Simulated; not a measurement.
The system is SnS.

```
CELL_PARAMETERS angstrom
2.07400 -5.74000 0.00000
2.07400 5.74000 0.00000
0.00000 0.00000 4.17700
ATOMIC_POSITIONS crystal
Sn 0.12000 0.88000 0.75000
Sn 0.88000 0.12000 0.25000
S 0.34900 0.65100 0.75000
S 0.65100 0.34900 0.25000
```

Measurements of this composition are mostly on another form, of space group No. 62.

```yaml
Program: an electronic-structure code
Task: relaxation of cell and atoms
Functional: RPBE
Dispersion: D4
Potentials_or_basis: built-in PAW
Cutoff: "420 eV (not typed: the program's choice for these potentials)"
k_mesh: 7 × 7 × 7
Occupations: fermi-dirac, width 0.05 eV
Spin: no spin polarisation
```

At the start: volume 24.86 Å³/atom.

**Question.** Where does the relaxation end?

**Answer.** It ends after 8 steps and the volume is 22.87 Å³/atom (-8.0 %); space group Cmcm (No. 63, to 0.05 Å).

The path:
| step | energy change (eV) | largest force (eV/Å) | volume (Å³) |
| --- | --- | --- | --- |
| 1 | 0.0000 | 0.4099 | 99.45 |
| 2 | -0.0190 | 0.6013 | 88.27 |
| 3 | -0.1110 | 0.1135 | 90.50 |
| 4 | -0.1134 | 0.0485 | 93.50 |
| 5 | -0.1200 | 0.0304 | 91.73 |
| 6 | -0.1203 | 0.0156 | 91.49 |
| 7 | -0.1203 | 0.0002 | 91.48 |
| 8 | -0.1187 | 0.0005 | 91.48 |

Final structure:
```cif
data_structure
_symmetry_space_group_name_H-M 'P 1'
_symmetry_Int_Tables_number 1
_cell_length_a 5.9543
_cell_length_b 5.9543
_cell_length_c 4.0523
_cell_angle_alpha 90.000
_cell_angle_beta 90.000
_cell_angle_gamma 140.449
_cell_volume 91.48
loop_
_atom_site_label
_atom_site_type_symbol
_atom_site_fract_x
_atom_site_fract_y
_atom_site_fract_z
_atom_site_occupancy
Sn1 Sn 0.12148 0.87852 0.75000 1
Sn2 Sn 0.87852 0.12148 0.25000 1
S1 S 0.35331 0.64669 0.75000 1
S2 S 0.64669 0.35331 0.25000 1
```

Caveat: the plane-wave basis is chosen anew once the cell has moved, so the energies of steps on either side of that aren't comparable; the PAW data sets come from PBE, with cores solved anew for the run's functional, which leaves a small shift of forces and pressure.

The RPBE+D4 cell relaxation behind this (4 atoms in its input) needed 80 s of wall time on 2 threads of AMD EPYC (Zen 3), with a peak memory of 0.5 GiB. Launch command: `dft run input.yaml --threads 2 --pin off --max-ram 5632MiB --backend cpu --events-out ev --progress --plain --runs-dir out`. The host was shared, so the time is rough. The program was a development build.
